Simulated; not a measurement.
A run on a 4-atom cell of AlGaN2 (P3m1) from a materials database left the output below. The cell was relaxed beforehand with r2SCAN.

The cell given to it:
```cif
data_structure
_symmetry_space_group_name_H-M 'P 1'
_symmetry_Int_Tables_number 1
_cell_length_a 3.1434
_cell_length_b 3.1434
_cell_length_c 5.0930
_cell_angle_alpha 90.000
_cell_angle_beta 90.000
_cell_angle_gamma 120.000
_cell_volume 43.58
loop_
_atom_site_label
_atom_site_type_symbol
_atom_site_fract_x
_atom_site_fract_y
_atom_site_fract_z
_atom_site_occupancy
Al1 Al 0.00000 0.00000 0.99933 1
Ga1 Ga 0.66667 0.33333 0.49733 1
N1 N 0.66667 0.33333 0.11218 1
N2 N 0.00000 0.00000 0.62757 1
```

The log, with set-up remarks and timings taken out:
```
Functional definition: r2SCAN
Crystal: 4 atoms, lattice volume = 43.582 Å³
Basis set: ecut = 1252 eV, 4367 PW (Γ)
Bands: 17, of which v1, the nominal top of the filled ones, is band 13 counted from 1 (12 counted from 0)
Symmetry: 6 space group operations
Space group: P3m1 (ITA 156)
k-points: 24 of 144 (time reversal used)
SCF converged after 9 iterations
Free energy (F): -2623.662175 eV
Fermi energy:    8.674299 eV
--- Per-component energies (eV) ---
  E_band       = -2.218722
  E_kinetic    = 2326.384425
  E_local      = -2161.886670
  E_nonlocal   = -1381.888824
  E_hartree    = 910.778566
  E_xc         = -628.894327
  E_vxc        = -665.619397
  E_vtau       = 59.234752
  E_ewald      = -1688.155346
--- G₀W₀: contour deformation, 6 samples at zero and on the imaginary axis and 2 off it, 144 q-points, 163 empty bands' worth ---
    ik  band        ε_KS         Σx   Σc(E_QP)       V_xc       Z   E_QP_lin       E_QP  E_QP is
     0    12      8.6743   -23.4300     2.9657   -19.9175  0.7918     8.1251     8.1275  root
     0    13      8.6743   -23.4300     2.9657   -19.9175  0.7918     8.1251     8.1275  root
     0    14     12.1104   -10.6016    -3.8074   -15.0456  0.8243    12.7494    12.7470  root
     0    15     14.9483    -8.6763    -4.3271   -13.5726  0.8303    15.5199    15.5175  root
     1    12      8.5809   -23.4494     2.9883   -19.9040  0.7915     8.0212     8.0238  root
     1    13      8.5809   -23.4494     2.9883   -19.9040  0.7915     8.0212     8.0238  root
     1    14     13.1396   -11.0345    -3.8872   -15.6180  0.8181    13.8390    13.8358  root
     1    15     15.0579    -8.7562    -4.3412   -13.6858  0.8264    15.6489    15.6463  root
     2    12      8.4667   -23.5077     3.0105   -19.9295  0.7911     7.8962     7.8989  root
     2    13      8.4667   -23.5077     3.0105   -19.9295  0.7911     7.8962     7.8989  root
     2    14     14.1874   -10.6997    -4.3180   -15.7916  0.8159    14.9658    14.9613  root
     2    15     15.0247    -9.1184    -4.2459   -13.9766  0.8175    15.6399    15.6369  root
     3    12      8.3537   -22.7095     3.0055   -19.1221  0.7906     7.7689     7.7718  root
     3    13      8.4320   -23.1234     3.0171   -19.5335  0.7911     7.8564     7.8592  root
     3    14     13.5232   -10.9297    -3.9369   -15.5718  0.8160    14.2318    14.2284  root
     3    15     16.0755    -8.8286    -4.4968   -13.9618  0.8234    16.7152    16.7119  root
     4    12      8.0614   -22.6972     3.0654   -19.0107  0.7901     7.4368     7.4403  root
     4    13      8.2488   -23.0115     3.0417   -19.3787  0.7906     7.6547     7.6577  root
     4    14     14.0778   -10.6128    -4.1036   -15.4356  0.8142    14.8007    14.7969  root
     4    15     16.1711    -8.9698    -4.5307   -14.1465  0.8193    16.8208    16.8172  root
     6    12      7.9365   -22.4353     3.0758   -18.7263  0.7898     7.2996     7.3033  root
     6    13      8.2895   -23.1109     3.0439   -19.4775  0.7908     7.6969     7.6999  root
     6    14     14.0378   -10.5575    -4.0885   -15.3573  0.8145    14.7529    14.7492  root
     6    15     16.1216    -8.9524    -4.5440   -14.1513  0.8176    16.7802    16.7765  root
     7    12      7.5142   -21.9041     3.1145   -18.1185  0.7883     6.8388     6.8431  root
     7    13      7.9809   -22.6820     3.1146   -18.9453  0.7896     7.3553     7.3588  root
     7    14     14.8268    -8.8754    -4.2872   -13.7305  0.8232    15.3972    15.3947  root
     7    15     15.5439    -7.7108    -4.4063   -12.6713  0.8238    16.1007    16.0981  root
     8    12      7.6844   -22.3848     3.1404   -18.5914  0.7884     7.0273     7.0313  root
     8    13      7.7161   -22.4670     3.1512   -18.6672  0.7888     7.0635     7.0675  root
     8    14     14.1411    -7.6199    -4.1863   -12.2685  0.8325    14.6049    14.6034  root
     8    15     15.7321    -8.0961    -4.3549   -12.9186  0.8244    16.2014    16.1996  root
     9    12      6.9919   -21.5976     3.3321   -17.5136  0.7858     6.2342     6.2400  root
     9    13      7.3084   -22.4232     3.1992   -18.5501  0.7873     6.6301     6.6345  root
     9    14     14.4586    -7.8578    -4.2157   -12.5749  0.8283    14.9620    14.9601  root
     9    15     14.7904    -8.2315    -4.1740   -12.8540  0.8284    15.2405    15.2390  root
  […]
```

The points are ik 0 = (0, 0, 0) (Γ), ik 1 = (0, 0, 1/4), ik 2 = (0, 0, -1/2), ik 3 = (0, 1/6, 0), ik 4 = (0, 1/6, 1/4), ik 6 = (0, 1/6, -1/4), ik 7 = (0, 1/3, 0), ik 8 = (0, 1/3, 1/4), ik 9 = (0, 1/3, -1/2), ik 10 = (0, 1/3, -1/4), ik 11 = (0, -1/2, 0), ik 12 = (0, -1/2, 1/4); band 13 is the last filled one.

**Question.** Write the input file that gave this output.

**Answer.**
```yaml
crystal:
  # lattice and atoms as above
kpoints:
  mp_grid: { grid: [6, 6, 4] }
hamiltonian:
  xc: r2scan
  pseudopotentials: { kind: nc }
scf:
  occupations: { method: fixed }
gw:
  n_empty_bands: 163
  ecut_chi: 140
  qp_bands: [v2, c2]
  qp_kpoints: band_edges
  screening: { model: contour_deformation }
```
The term E_vtau belongs to a meta-GGA, which reads the kinetic-energy density. The quasiparticle table needs the gw block. This is the file that was run; thresholds and some counts can't be read off the log exactly.

Command: `dft run input.yaml --threads 2 --pin off --max-ram 3686MiB --backend cpu --events-out ev --progress --plain --runs-dir out`. Wall time 6.9 min on 2 threads of Arm Neoverse V1, with other jobs on the host, load about 0.3 per core; peak host memory 0.93 GiB.

(Simulation; spin polarisation is off.)
